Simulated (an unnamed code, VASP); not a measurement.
Two plane-wave programs on NaHF2

```
Na H F
1.0
     1.69729    0.97993    4.57083
    -1.69729    0.97993    4.57083
     0.00000   -1.95986    4.57083
Na H F
1 1 2
Direct
  0.00000 0.00000 0.00000
  0.50000 0.50000 0.50000
  0.58292 0.58292 0.58292
  0.41708 0.41708 0.41708
```

The cell comes from a database or a generator and needn't be the stable form of this composition.

Alike in both runs: task single point; functional PBE; k mesh 6 × 6 × 6; occupations gaussian, width 0.1 eV; no spin polarisation.

|  | VASP | unnamed code |
| --- | --- | --- |
| version | VASP 6.6.1 | unnamed code |
| potentials or method | VASP PAW PBE potentials, release 64 (Na_pv, H, F) | scalar-relativistic, plane waves, PAW |
| plane-wave cutoff (eV) | 520 | 420 |
| valence electrons in the cell | 22 | 24 |

|  | VASP | unnamed code | unnamed code less VASP |
| --- | --- | --- | --- |
| gap on the k mesh at the Fermi level (eV) | 7.11 | 7.13 | +0.021 |
| least direct gap on the mesh (eV) | 7.30 | 7.31 | +0.013 |
| pressure (GPa) | 3.4 | 3.5 | +0.06 |
| largest component of the traceless stress (GPa) | 0.98 | 0.55 | -0.428 |
| rms of the force components (eV/Å) | 0.039 | 0.014 | -0.0248 |

Atom by atom the forces differ by 0.025 eV/Å (rms over components). The two sets of potentials don't hold the same shells in valence.

A k mesh can miss the band edges.
